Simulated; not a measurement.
**TiNi: the lowest state among those tried**

We look at TiNi: an experimental structure (space group Pm-3m, primitive cell doubled), with 4 atoms per cell. Source: COD entry 1100132; the sample's temperature and pressure aren't taken into account, and it need not be the stable phase.

```yaml
crystal:
  lattice:
    - [3.01500, 0.00000, 0.00000]
    - [0.00000, 6.03000, 0.00000]
    - [0.00000, 0.00000, 3.01500]
  atoms:
    - { symbol: Ni, position: [0.00000, 0.00000, 0.00000] }
    - { symbol: Ni, position: [0.00000, 0.50000, 0.00000] }
    - { symbol: Ti, position: [0.50000, 0.25000, 0.50000] }
    - { symbol: Ti, position: [0.50000, 0.75000, 0.50000] }
```

Numbers behind element symbols give the atom's place in this list.

Theory: DFT, PBE, PAW, plane waves, scalar-relativistic.

```yaml
plane_wave_cutoff: 420 eV
k_point_mesh: 8×4×8 (Γ-centred)
occupations: Fermi–Dirac smearing, 0.1 eV
```

Orders that need a larger cell or non-collinear spins weren't tried.

In a plain SCF nothing is tried after convergence.

Problem. The cell was converged 15 times from various starts and settings. Describe the lowest state found.

Solution. Non-magnetic, no gap on the k-mesh.

Machine: 2 threads of x86-64 server CPU, on a shared host.

Problem. Estimate the wall time and peak memory of the run “opposed moments +--+, plain SCF [Ni1 2.00, Ni2 -2.00, Ti3 -1.00, Ti4 1.00 μB]” on this machine.

Solution. 18 s, 0.49 GiB (25 iterations, 45 k-points after symmetry).

Cost: of two timed runs behind this (inputs of 4 atoms), the shorter needed 8.5 s of wall time and the longer 18 s, on 2 threads (processor not recorded). The program was a development build.
